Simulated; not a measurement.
**97Mo nuclear quadrupole resonance in AlMo₄S₈**

Cell: a computed structure from the Materials Project (it need not be an observed phase), atoms as given.

```cif
data_AlMo4S8
_symmetry_space_group_name_H-M 'R3m:H'
_symmetry_Int_Tables_number 160
_cell_length_a 6.9796
_cell_length_b 6.9796
_cell_length_c 16.8325
_cell_angle_alpha 90.000
_cell_angle_beta 90.000
_cell_angle_gamma 120.000
loop_
_atom_site_label
_atom_site_type_symbol
_atom_site_symmetry_multiplicity
_atom_site_Wyckoff_symbol
_atom_site_fract_x
_atom_site_fract_y
_atom_site_fract_z
Al Al 3 a 0.0000 0.0000 0.9976
Mo2 Mo 9 b 0.7241 0.8620 0.4627
Mo3 Mo 3 a 0.0000 0.0000 0.5951
S6 S 3 a 0.0000 0.0000 0.3648
S7 S 9 b 0.8203 0.1797 0.5395
S9 S 9 b 0.1533 0.3066 0.7067
S10 S 3 a 0.0000 0.0000 0.8616
```

One atom of each set is listed; the run and its k-mesh use a cell of 13 atoms with edges of 6.91, 6.91, 6.91 Å.

Computed with an electronic-structure code: DFT, PBE, plane waves and PAW, scalar-relativistic, 420 eV cutoff, Γ-centred 6×6×6 k-points, Fermi–Dirac smearing 0.05 eV.

97Mo: I = 5/2, Q = 255.0 mb (year-2017 value). Static lattice, zero field.

(1) Predict the zero-field 97Mo lines of each site.

(2) And for 95Mo (I = 5/2, Q = -22.00 mb) on Mo3?

Results:

(1) For I = 5/2 and η = 0 the lines are 3|C_Q|/20 and twice that; η pulls their ratio below 2.

| site | atoms | V_zz (10²¹ V/m²) | C_Q (MHz) | η | line frequencies (MHz) |
| --- | --- | --- | --- | --- | --- |
| Mo2 | 3 | -1.15 | -7.08 | 0.60 | 1.42, 2.00 |
| Mo3 | 1 | 2.68 | 16.5 | 0.00 | 2.48, 4.96 |

(2) C_Q scales with Q to -1.43 MHz, with lines at 0.214, 0.428 MHz.

An axis of threefold or higher order runs through Mo3, so V_zz lies along it and η is zero.

With no gap above 0.1 eV, as in a metal, the gradients can converge slowly in k. Without spin–orbit coupling (the program notes it for Mo) the gradients can shift by some per cent, and by up to a factor of two, as the program warns.

The run behind this (13 atoms in its input) needed 60 s of wall time on one thread of Arm Neoverse V1. The command was `dft run input.yaml --threads 1 --pin off --max-ram 2560MiB --backend cpu --events-out ev --progress --plain --runs-dir out`. The host was shared, so the time is rough. The program was a development build.
